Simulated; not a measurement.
# InAu3: the effect of functional

The system is InAu3.

```xyz
4
Lattice="3.1606 0.0000 0.0000 -1.5803 2.7372 0.0000 0.0000 0.0000 9.0576" Properties=species:S:1:pos:R:3 pbc="T T T"
Au    0.0000    1.8248    6.8077
Au    0.0000    1.8248    2.2499
Au    1.5803    0.9124    4.5288
In    1.5803    0.9124    0.0000
```

The cell comes from a database or a generator and needn't be the stable form of this composition.

Alike in all runs:

| Item | Value |
| --- | --- |
| Program | unnamed code |
| Task | band structure |
| Potentials or basis | all-electron LAPW, scalar-relativistic |
| Cutoff | 224 eV |
| Density cutoff | 897 eV |
| Basis error allowed | 0.002 eV/atom |
| k mesh | 10 × 10 × 3 |
| Occupations | fermi-dirac, width 0.05 eV |
| Spin | no spin polarisation |

One run gave: pressure -3.8 GPa; largest force 0.12 eV/Å. Which functional did it use?
A. LDA
B. r2SCAN
C. PBEsol

B.

```csv
functional,pressure (GPa),largest force (eV/Å)
PBEsol,-7.3,0.20
LDA,-10.8,0.22
r2SCAN,-3.8,0.12
```

Not every run made on this cell is shown here.

Wall-clock times with 4 atoms in the input: LDA band structure, 2.4 min; PBEsol band structure, 2.6 min; r2SCAN band structure, 2.8 min. They ran on 2 threads of AMD EPYC (Zen 3). Each time covers all that its run computed. The hosts were shared, and the program was a development build.
